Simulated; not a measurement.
A run of the program:

Contents of input.yaml:

```yaml
crystal:
  lattice:
    - [5.007146, 0.0, 0.0]
    - [0.0, 5.007146, 0.0]
    - [0.0, 0.0, 2.876101]
  atoms:
    - { symbol: Ta, position: [0.5, 0.5, 0.0] }
    - { symbol: Ta, position: [0.0, 0.0, 0.5] }
    - { symbol: O, position: [0.785276, 0.785276, 0.0] }
    - { symbol: O, position: [0.214724, 0.214724, 0.0] }
    - { symbol: O, position: [0.285276, 0.714724, 0.5] }
    - { symbol: O, position: [0.714724, 0.285276, 0.5] }
hamiltonian:
  xc: pbesol
  pseudopotentials: { kind: paw }
kpoints:
  mp_grid: { grid: [6, 6, 9] }
  band_path:
    path:
      - [[0.0, 0.0, 0.0], [0.0, 0.5, 0.0], [0.5, 0.5, 0.0], [0.0, 0.0, 0.0], [0.0, 0.0, 0.5], [0.0, 0.5, 0.5], [0.5, 0.5, 0.5], [0.0, 0.0, 0.5]]
      - [[0.0, 0.5, 0.0], [0.0, 0.5, 0.5]]
      - [[0.5, 0.5, 0.0], [0.5, 0.5, 0.5]]
    npoints: 14
scf:
  occupations: { method: fermi_dirac, width: 0.05 }
  n_extra_bands: 15
output:
  forces: true
  stress: true
  eigenvalues: true
  fatbands: true
```

Potentials or basis: built-in PAW.

Run with:

```bash
$ dft run input.yaml --threads 2 --pin off --max-ram 5632MiB --backend cpu --events-out ev --progress --plain --runs-dir out
```

Hardware: 2 threads of Arm Neoverse V1, on a shared host.

Question: Estimate the wall time of this run.

Answer: It took 11 s on 2 threads of Arm Neoverse V1, with other jobs on the host, peak memory 0.42 GiB. Counts: scf iterations 6, plane waves 1413, k points 50, bands 40.
